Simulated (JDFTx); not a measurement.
# HgS (F-43m) in JDFTx: convergence with smearing width

Aim: find how far smearing width must go before the results for HgS settle, at BLYP. This setting moves, with any that are tied to it; all else stays.

Everything below comes from runs of JDFTx 1.7.0 (patched build). Logs are shortened: lines on timing, memory, paths and dates and some standing lists are left out, and cuts for length are marked. The log counts tension as positive stress, the text compression.

## Step 1: The crystal as given

It takes space group F-43m (No. 216, cubic). Conventional cell: a = 5.852 Å, b = 5.852 Å, c = 5.852 Å, α = 90.00°, β = 90.00°, γ = 90.00°. Around Hg (site symmetry -43m) lie 4 S at 2.53 Å. S (site symmetry -43m) has 4 Hg at 2.53 Å as nearest neighbours.

Measurements of this composition are mostly on another form, of space group No. 152.

## Step 2: With smearing width 0.3 eV

Contents of HgS.in:

```
lattice \
    0.0000000000     5.5290551817     5.5290551817 \
    5.5290551817     0.0000000000     5.5290551817 \
    5.5290551817     5.5290551817     0.0000000000
coords-type Cartesian
ion Hg     0.0000000000     0.0000000000     0.0000000000 1
ion S      8.2935827726     8.2935827726     8.2935827726 1

ion-species pseudo/Hg.upf
ion-species pseudo/S.upf
elec-cutoff 40 320
elec-ex-corr gga-x-b88 gga-c-lyp
kpoint-folding 8 8 8
elec-smearing Fermi 0.011024797
elec-n-bands 19
electronic-SCF nIterations 100 energyDiffThreshold 1e-09
electronic-minimize nIterations 30 energyDiffThreshold 1e-7
forces-output-coords Cartesian

dump-name run.$VAR
dump End Ecomponents EigStats BandEigs Kpoints Forces Stress
```

Potentials or basis: SG15-PBE-1.2.

Run with:

```console
jdftx -c 1 -i HgS.in -o HgS.out
```

The program printed:

```text
*************** JDFTx 1.7.0 (patched build) ***************

Input parsed successfully to the following command list (including defaults):
[... the input with its defaults ...]

---------- Setting up symmetries ----------

Found 48 point-group symmetries of the bravais lattice
Found 24 space-group symmetries with basis
Applied RMS atom displacement 4.33022e-11 bohrs to make symmetries exact.

---------- Initializing the Grid ----------
R =
[            0      5.52906      5.52906  ]
[      5.52906            0      5.52906  ]
[      5.52906      5.52906            0  ]
unit cell volume = 338.051
G =
[  -0.568197   0.568197   0.568197  ]
[   0.568197  -0.568197   0.568197  ]
[   0.568197   0.568197  -0.568197  ]
Minimum fftbox size, Smin = [  64  64  64  ]
Chosen fftbox size, S = [  64  64  64  ]

---------- Initializing tighter grid for wavefunction operations ----------
R =
[            0      5.52906      5.52906  ]
[      5.52906            0      5.52906  ]
[      5.52906      5.52906            0  ]
unit cell volume = 338.051
G =
[  -0.568197   0.568197   0.568197  ]
[   0.568197  -0.568197   0.568197  ]
[   0.568197   0.568197  -0.568197  ]
Minimum fftbox size, Smin = [  48  48  48  ]
Chosen fftbox size, S = [  48  48  48  ]

---------- Exchange Correlation functional ----------
Initialized LibXC exchange functional 'Becke 88'
Initialized LibXC correlation functional 'Lee, Yang & Parr'

---------- Setting up pseudopotentials ----------
Width of ionic core gaussian charges (only for fluid interactions / plotting) set to 0

Reading pseudopotential file 'pseudo/Hg.upf':
  'Hg' pseudopotential, 'PBE' functional
  Generated using ONCVPSP code by D. R. Hamann
  20 valence electrons, 0 orbitals, 8 projectors, 602 radial grid points, with lMax = 3
  Core radius for overlap checks: 2.90 bohrs.

Reading pseudopotential file 'pseudo/S.upf':
  'S' pseudopotential, 'PBE' functional
  Generated using ONCVPSP code by D. R. Hamann
  6 valence electrons, 0 orbitals, 4 projectors, 602 radial grid points, with lMax = 1
  Core radius for overlap checks: 1.63 bohrs.

Initialized 2 species with 2 total atoms.

Folded 1 k-points by 8x8x8 to 512 k-points.

---------- Setting up k-points, bands, fillings ----------
Adding inversion symmetry to k-mesh for non-inversion-symmetric unit cell.
Reduced to 29 k-points under symmetry.
Computing the number of bands and number of electrons
Calculating initial fillings.
nElectrons:  26.000000   nBands: 19   nStates: 29

----- Setting up reduced wavefunction bases (one per k-point) -----
average nbasis = 4082.416 , ideal nbasis = 4084.762

---------- Setting up ewald sum ----------
Optimum gaussian width for ewald sums = 2.511201 bohr.
Real space sum over 1331 unit cells with max indices [  5  5  5  ]
Reciprocal space sum over 2197 terms with max indices [  6  6  6  ]

---------- Allocating electronic variables ----------
Initializing wave functions:  (No orbitals for LCAO)  bandwidth-limited random numbers

Setting the auxilliary hamiltonian equal to the subspace hamiltonian.

-------- Electronic minimization -----------
Will mix electronic density at each iteration.
	FillingsUpdate:  mu: +1.350803644  nElectrons: 26.000000
	FillingsUpdate:  mu: -0.454535661  nElectrons: 26.000000
SCF: Cycle:  0   F: -150.515847414755967   dF: -6.185e+01   |Residual|: 3.423e+00   |deigs|: 3.593e+00
	FillingsUpdate:  mu: -0.570910227  nElectrons: 26.000000
SCF: Cycle:  1   F: -146.081807615639121   dF: +4.434e+00   |Residual|: 4.044e+00   |deigs|: 5.628e-01
	FillingsUpdate:  mu: -1.227549005  nElectrons: 26.000000
SCF: Cycle:  2   F: -130.556988526727565   dF: +1.552e+01   |Residual|: 5.815e+00   |deigs|: 9.771e-01
	FillingsUpdate:  mu: +0.320135666  nElectrons: 26.000000
SCF: Cycle:  3   F: -100.124404175578945   dF: +3.043e+01   |Residual|: 5.305e+00   |deigs|: 4.284e+00
	FillingsUpdate:  mu: +0.514964563  nElectrons: 26.000000
SCF: Cycle:  4   F: -142.751188208919473   dF: -4.263e+01   |Residual|: 2.635e+00   |deigs|: 4.701e-01
	FillingsUpdate:  mu: +0.297588023  nElectrons: 26.000000
SCF: Cycle:  5   F: -158.352275798007497   dF: -1.560e+01   |Residual|: 1.480e+00   |deigs|: 4.235e-01
	FillingsUpdate:  mu: -0.041070990  nElectrons: 26.000000
SCF: Cycle:  6   F: -161.670212997273865   dF: -3.318e+00   |Residual|: 1.731e+00   |deigs|: 6.237e-01
	FillingsUpdate:  mu: -0.058646977  nElectrons: 26.000000
SCF: Cycle:  7   F: -162.790208537132770   dF: -1.120e+00   |Residual|: 1.742e+00   |deigs|: 1.270e-01
	FillingsUpdate:  mu: +0.099266692  nElectrons: 26.000000
SCF: Cycle:  8   F: -163.303705294638434   dF: -5.135e-01   |Residual|: 1.409e+00   |deigs|: 2.894e-01
	FillingsUpdate:  mu: -0.644565025  nElectrons: 26.000000
SCF: Cycle:  9   F: -14.273904135739709   dF: +1.490e+02   |Residual|: 6.774e+00   |deigs|: 1.184e+01
	FillingsUpdate:  mu: -19.026119660  nElectrons: 26.000000
[... 49 further cycles ...]
SCF: Cycle: 59   F: -165.195878702030114   dF: -4.221e-05   |Residual|: 6.914e-03   |deigs|: 5.199e-03
	FillingsUpdate:  mu: +0.338963050  nElectrons: 26.000000
SCF: Cycle: 60   F: -165.195905677643793   dF: -2.698e-05   |Residual|: 2.938e-03   |deigs|: 1.045e-03
	FillingsUpdate:  mu: +0.339154725  nElectrons: 26.000000
SCF: Cycle: 61   F: -165.195914675501172   dF: -8.998e-06   |Residual|: 8.253e-04   |deigs|: 7.923e-04
	FillingsUpdate:  mu: +0.339229813  nElectrons: 26.000000
SCF: Cycle: 62   F: -165.195915180656897   dF: -5.052e-07   |Residual|: 1.822e-04   |deigs|: 1.158e-04
	FillingsUpdate:  mu: +0.339222744  nElectrons: 26.000000
SCF: Cycle: 63   F: -165.195915232914047   dF: -5.226e-08   |Residual|: 1.064e-04   |deigs|: 8.423e-05
	FillingsUpdate:  mu: +0.339212317  nElectrons: 26.000000
SCF: Cycle: 64   F: -165.195915255518003   dF: -2.260e-08   |Residual|: 4.449e-05   |deigs|: 1.844e-04
	FillingsUpdate:  mu: +0.339211572  nElectrons: 26.000000
SCF: Cycle: 65   F: -165.195915261255834   dF: -5.738e-09   |Residual|: 9.922e-06   |deigs|: 8.963e-05
	FillingsUpdate:  mu: +0.339210983  nElectrons: 26.000000
SCF: Cycle: 66   F: -165.195915262851202   dF: -1.595e-09   |Residual|: 4.360e-06   |deigs|: 9.930e-05
	FillingsUpdate:  mu: +0.339211153  nElectrons: 26.000000
SCF: Cycle: 67   F: -165.195915263299185   dF: -4.480e-10   |Residual|: 1.722e-06   |deigs|: 1.118e-04
	FillingsUpdate:  mu: +0.339211077  nElectrons: 26.000000
SCF: Cycle: 68   F: -165.195915263442402   dF: -1.432e-10   |Residual|: 1.003e-06   |deigs|: 1.380e-04
SCF: Converged (|Delta E|<1.000000e-09 for 2 iters).

Setting wave functions to eigenvectors of Hamiltonian

# Stress tensor in Cartesian coordinates [Eh/a0^3]:
[ -0.000285324            0            0  ]
[            0 -0.000285324            0  ]
[            0            0 -0.000285324  ]

# Ionic positions in cartesian coordinates:
ion Hg   0.000000000025000   0.000000000025000   0.000000000025000 1
ion S   8.293582772575000   8.293582772575000   8.293582772575000 1

# Forces in Cartesian coordinates:
force Hg   0.000000000000000  -0.000000000000000  -0.000000000000000 1
force S  -0.000000000000000   0.000000000000000  -0.000000000000000 1

# Energy components:
   Eewald =      -99.0885614767259568
       EH =       53.0818282877081131
     Eloc =     -159.2807946851775114
      Enl =        4.6861942324602550
      Exc =      -15.8454123519367638
       KE =       51.2528639160538830
-------------------------------------
     Etot =     -165.1938820776179853
       TS =        0.0020331858244184
-------------------------------------
        F =     -165.1959152634424015

IonicMinimize: Iter:   0  F: -165.195915263442402  |grad|_K:       -nan
IonicMinimize: None of the convergence criteria satisfied after 0 iterations.

Dumping 'run.eigStats' ...
	eMin: -3.881044 at state 0 ( [ +0.000000 +0.000000 +0.000000 ] spin 0 )
	HOMO: +0.319137 at state 0 ( [ +0.000000 +0.000000 +0.000000 ] spin 0 )
	mu  : +0.339211
	LUMO: +0.347971 at state 1 ( [ +0.000000 +0.000000 +0.125000 ] spin 0 )
	eMax: +0.793509 at state 28 ( [ +0.250000 +0.500000 -0.250000 ] spin 0 )
	HOMO-LUMO gap: +0.028835
	Optical gap  : +0.034327 at state 1 ( [ +0.000000 +0.000000 +0.125000 ] spin 0 )
Done!
[note: the HOMO, LUMO and gaps printed at the end count levels as full or empty at half filling, so they show a gap where a level is partly filled]
```

It took 6 min on 1 thread of Intel Xeon Platinum 8488C (Sapphire Rapids), shared host; peak memory 0.15 GiB.

What came out:

- Free energy: -4495.2099 eV
- Pressure: 8.4 GPa
- Band gap on the k mesh: none (metal or under the smearing width)

## Step 3: With smearing width 0.2 eV

HgS.in, as its differences from that of step 2:

```diff
@@ -13,3 +13,3 @@
 kpoint-folding 8 8 8
-elec-smearing Fermi 0.011024797
+elec-smearing Fermi 0.0073498644
 elec-n-bands 19
```

Potentials or basis: SG15-PBE-1.2.

Run with:

```console
jdftx -c 1 -i HgS.in -o HgS.out
```

Wall time 2.9 min (1 thread of Intel Xeon Platinum 8488C (Sapphire Rapids), shared host); peak memory 0.16 GiB.

Results:

| Quantity | Value |
| --- | --- |
| Free energy | -4495.1979 eV |
| Pressure | 8.3 GPa |
| Band gap on the k mesh | none (metal or under the smearing width) |

## Step 4: With smearing width 0.15 eV

HgS.in, as its differences from that of step 3:

```diff
@@ -13,3 +13,3 @@
 kpoint-folding 8 8 8
-elec-smearing Fermi 0.0073498644
+elec-smearing Fermi 0.0055123983
 elec-n-bands 19
```

Run with:

```console
jdftx -c 1 -i HgS.in -o HgS.out
```

Wall time 9 min (1 thread of Intel Xeon Platinum 8488C (Sapphire Rapids), shared host); peak memory 0.16 GiB.

The run did not converge.

## Step 5: With smearing width 0.1 eV

HgS.in, as its differences from that of step 4:

```diff
@@ -13,3 +13,3 @@
 kpoint-folding 8 8 8
-elec-smearing Fermi 0.0055123983
+elec-smearing Fermi 0.0036749322
 elec-n-bands 19
```

Run with:

```console
jdftx -c 1 -i HgS.in -o HgS.out
```

Run time: 7.1 min. Hardware: 1 thread of Intel Xeon Platinum 8488C (Sapphire Rapids), shared host; peak memory 0.16 GiB.

What came out:

| Property | Result |
| --- | --- |
| Free energy | -4495.1943 eV |
| Pressure | 8.2 GPa |
| Band gap on the k mesh | none (metal or under the smearing width) |

## Step 6: With smearing width 0.05 eV

HgS.in, as its differences from that of step 5:

```diff
@@ -13,3 +13,3 @@
 kpoint-folding 8 8 8
-elec-smearing Fermi 0.0036749322
+elec-smearing Fermi 0.0018374661
 elec-n-bands 19
```

Potentials or basis: SG15-PBE-1.2.

Run with:

```console
jdftx -c 1 -i HgS.in -o HgS.out
```

It took 3.1 min on 1 thread of Intel Xeon Platinum 8488C (Sapphire Rapids), shared host; peak memory 0.16 GiB.

Results (log left out):

* Free energy: -4495.1935 eV
* Pressure: 8.2 GPa
* Band gap on the k mesh: none (metal or under the smearing width)

## Step 7: With smearing width 0.025 eV

HgS.in, as its differences from that of step 6:

```diff
@@ -13,3 +13,3 @@
 kpoint-folding 8 8 8
-elec-smearing Fermi 0.0018374661
+elec-smearing Fermi 0.00091873305
 elec-n-bands 19
```

Run with:

```console
jdftx -c 1 -i HgS.in -o HgS.out
```

It took 4.9 min on 1 thread of Intel Xeon Platinum 8488C (Sapphire Rapids), shared host; peak memory 0.16 GiB.

Results (log left out):

```yaml
Free_energy: -4495.1932 eV
Pressure: 8.2 GPa
Band_gap_on_the_k_mesh: none (metal or under the smearing width)
```

## Step 8: With smearing width 0.01 eV

HgS.in, as its differences from that of step 7:

```diff
@@ -13,3 +13,3 @@
 kpoint-folding 8 8 8
-elec-smearing Fermi 0.00091873305
+elec-smearing Fermi 0.00036749322
 elec-n-bands 19
```

Run with:

```console
jdftx -c 1 -i HgS.in -o HgS.out
```

Run time: 8 min. Hardware: 1 thread of Intel Xeon Platinum 8488C (Sapphire Rapids), shared host; peak memory 0.16 GiB.

The run converged. Its results:

```
Free energy            : -4495.1931 eV
Pressure               : 8.2 GPa
Band gap on the k mesh : none (metal or under the smearing width)
```

## Step 9: The series at a glance

```tsv
smearing width	energy less the tightest run, at zero smearing (meV/atom)	pressure (GPa)	SCF cycles	CPU time (s)	peak memory (GiB)
0.3 eV	5.45	8.39	69	360	0.15
0.2 eV	0.91	8.28	33	170	0.16
0.15 eV	not converged	-	-	-	-
0.1 eV	-0.13	8.25	82	430	0.16
0.05 eV	-0.05	8.25	36	180	0.16
0.025 eV	-0.03	8.25	56	290	0.16
0.01 eV	0.00	8.24	91	480	0.16
```

Against the tightest run, the energy stays within 1 meV/atom from 0.2 eV on; the pressure stays within 0.1 GPa from 0.2 eV on. Narrower smearing needs a denser k mesh, so at a fixed mesh the narrowest width isn't the most accurate. The tightest run that finished is the yardstick and may itself not be fully converged.

Caveats: the potentials were made for another functional, which shifts forces and pressure.
